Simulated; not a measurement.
A run on Ti$_{3}$AlN that went wrong

Someone meant to compute Ti$_{3}$AlN with PBE, plane waves and PAW and wrote this input.

```yaml
crystal:
  lattice:
    - [4.1170085867, 0.0, 0.0]
    - [0.0, 4.1170085867, 0.0]
    - [0.0, 0.0, 4.1170085867]
  atoms:
    - { symbol: Ti, position: [0.5, 0.0, 0.5] }
    - { symbol: Ti, position: [0.5, 0.5, 0.0] }
    - { symbol: Ti, position: [0.0, 0.5, 0.5] }
    - { symbol: Al, position: [0.0, 0.0, 0.0] }
    - { symbol: "N", position: [0.5, 0.5, 0.5] }
basis:
  ecutwfc: 420
kpoints:
  mp_grid: { grid: [10, 10, 10] }
hamiltonian:
  xc: pbe
scf:
  occupations: { method: gaussian, width: 0.1 }
  n_extra_bands: 0
output:
  forces: true
  stress: true
  eigenvalues: true
```

Command:

```bash
dft run input.yaml --threads 1 --pin off --max-ram 2560MiB --backend cpu --events-out ev --progress --plain --runs-dir out
```

Output, shortened:

```text
Error: inconsistent input (scf.n_extra_bands, scf.occupations.method): n_bands = 22 leaves no empty band above the 22 bands per channel that the deck's 44 electrons occupy, and the occupations search for the Fermi level (a smearing at a finite width, or tetrahedra): a level found among occupied bands alone can fill a metal as an insulator …
```

**Question.** What is the cause?
A. Starting moments far too small
B. A functional's name that the program doesn't know
C. No empty bands beside a smearing
D. Too few SCF iterations allowed
E. A cutoff meant in rydberg typed as eV

**Answer.** C. A smearing spreads electrons over states above the Fermi level, and these must be among the bands solved. The cure is more bands.

Mended input, as a difference:

```diff
 scf:
-  n_extra_bands: 0
```

With the mended input the run converges and gives no gap, a pressure of 1.16 GPa.

Time of the mended run: 11 s on 1 thread of Intel(R) Xeon(R) Platinum 8488C (Sapphire Rapids), with other jobs on the host, peak memory 0.43 GiB.